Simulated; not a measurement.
MgTe:

```
Te Mg
1.0
     4.21429    0.00000    0.00000
    -2.10715    3.64969    0.00000
     0.00000    0.00000    6.86211
Te Mg
2 2
Direct
  0.66667 0.33333 0.75000
  0.33333 0.66667 0.25000
  0.00000 0.00000 0.00000
  0.00000 0.00000 0.50000
```

The cell comes from a database or a generator and needn't be the stable form of this composition.

Base run:

- Program: an electronic-structure code
- Functional: PBE
- Potentials or basis: all-electron LAPW, scalar-relativistic
- Cutoff: 152 eV (chosen from the basis error)
- Basis error allowed: 0.002 eV/atom
- k mesh: 7 × 7 × 4
- Occupations: fermi-dirac, width 0.05 eV
- Spin: no spin polarisation

Its results: band gap on the k mesh 1.06 eV, indirect (least direct gap 1.86 eV); pressure 0.5 GPa.

**Question.** After a change of settings the same cell gave: band gap on the k mesh 1.05 eV, indirect (least direct gap 1.80 eV); pressure -1.1 GPa. Which change was it?
A. functional from PBE to LDA
B. functional from PBE to PBEsol
C. functional from PBE to r2SCAN

**Answer.** B.

PBEsol binds more tightly than PBE, so the same cell stands under less pressure.

Caveats: spin-orbit coupling is left out, which moves the levels of the heavy elements; the mesh misses the band edges, which the band path finds closer together.

Wall times with 4 atoms in the input: PBEsol band structure, 11 s; LDA band structure, 13 s; r2SCAN band structure, 15 s; PBE band structure, 15 s. They ran on 2 threads of Intel Xeon at 2.7 GHz. The times give a sense of scale, and aren't a controlled comparison. The hosts were shared, and the program was a development build.
